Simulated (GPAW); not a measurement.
Runs of GPAW 26.7.0 on Ir. The structure is hexagonal, space group P6_3/mmc (No. 194). The conventional cell has a = 2.751 Å, b = 2.751 Å, c = 4.462 Å, α = 90.00°, β = 90.00°, γ = 120.00°. Ir (site symmetry -6m2) is surrounded by 12 Ir at 2.74 to 2.75 Å. This isn't the form of Ir at room conditions, which is fcc.

```tsv
level	gap on the mesh (eV)	pressure (GPa)	relaxed volume (Å³/atom)
PBEsol+D4	none	-0.1	(a)
PBEsol+D3	none	0.0	13.81
PBEsol+D3(BJ)	none	0.0	13.81
PBEsol+D3(BJ)+ATM	none	-0.1	13.89
PBEsol	none	-0.1	14.11
```

Alike in all rows: task relaxation of cell and atoms; potentials or basis PAW data sets generated in the run's folder for this functional, pw; no spin polarisation; cell relaxed; k mesh 8 × 8 × 5; cutoff (eV) 600; smearing fermi-dirac 0.05 eV.

Problem. Fill in the values left out.

Solution. (a) 13.91.

Caveats: the real-space grid changes only in steps as the cell moves; pairwise dispersion overbinds metals, which lowers pressure and volume (some runs).

A k mesh can miss the band edges, and the runs leave out spin-orbit coupling on Ir.

A gap of «none» marks a metal or a gap under the smearing width.

Cost: 5 timed runs behind this (inputs of 2 atoms) took 56 to 63 s of wall time each (median 58 s), on one thread of AMD EPYC 7R43 (Zen 3). Of these: PBEsol+D3(BJ) cell relaxation, 56 s; PBEsol+D4 cell relaxation, 63 s. Each time covers all that its run computed. The hosts were shared with other jobs, which can slow a run.
